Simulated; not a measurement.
6 insulators and semiconductors (one withheld from the table), relaxed with r2SCAN and computed, in order of their electronic dielectric constant. Computed values for non-magnetic cells; some structures come from databases, others from prototypes and may be hypothetical.

```
                                    solid  mean ε∞, r2SCAN  gap, r2SCAN (eV)  gap, HSE06 (eV)  gap, PBE0 (eV)  PBE0 − HSE06 (eV)
                              GaF3 (R-3c)              2.2              6.22             7.75            8.51              +0.76
                          NaH (NiAs type)              2.9              3.98             4.43            5.16              +0.73
BaTi2PbO6 (tetragonal BaTiO3 sites, Pmm2)              5.7              2.45             3.38            4.11              +0.73
              SiGe3 (ordering on diamond)             14.7              0.57             0.95            1.54              +0.59
                             OsSi (P2_13)             21.0              0.62             1.15            1.83              +0.68
```

Question: BeZnO2 (ordering on wurtzite) has a = 2.933 Å, c = 4.954 Å and an r2SCAN gap of 2.81 eV. Estimate its row.

Answer:

| solid | mean ε∞, r2SCAN | gap, r2SCAN (eV) | gap, HSE06 (eV) | gap, PBE0 (eV) | PBE0 − HSE06 (eV) |
| --- | --- | --- | --- | --- | --- |
| BeZnO2 (ordering on wurtzite) | 3.6 | 2.81 | 4.06 | 4.79 | +0.73 |

HSE06 opens the r2SCAN gap by 0.38 to 1.53 eV; the correlation with 1/ε∞ is 0.67, and six solids can't settle a trend.

Spin-orbit coupling is left out; in compounds of Pb, Bi, Tl or Hg it can lower a gap by up to about 1 eV, split its edges or invert the bands.

The meshes of the hybrids are coarse, so their gaps aren't converged to the digits shown.

For a response run the program warns that the ground state's bands aren't all converged, so ε∞ carries an extra error.

Time and hardware: 42 of the runs behind this (inputs of 4 to 10 atoms) took 2.9 s to 8.2 min of wall time each (median 39 s), on 2 threads of AMD EPYC 7R13 (Zen 3) or Arm Neoverse V1 (where recorded), plus one NVIDIA H100 GPU for 5 of the runs. For example: PBE band structure (6 runs), 2.9 to 29 s each on 2 threads; HSE06 single point (5 runs), 49 s to 1.9 min each on 2 threads, plus one NVIDIA H100 GPU for 2 of the runs. The times give a sense of scale, and aren't a controlled comparison. Some hosts were shared, and the program was a development build.
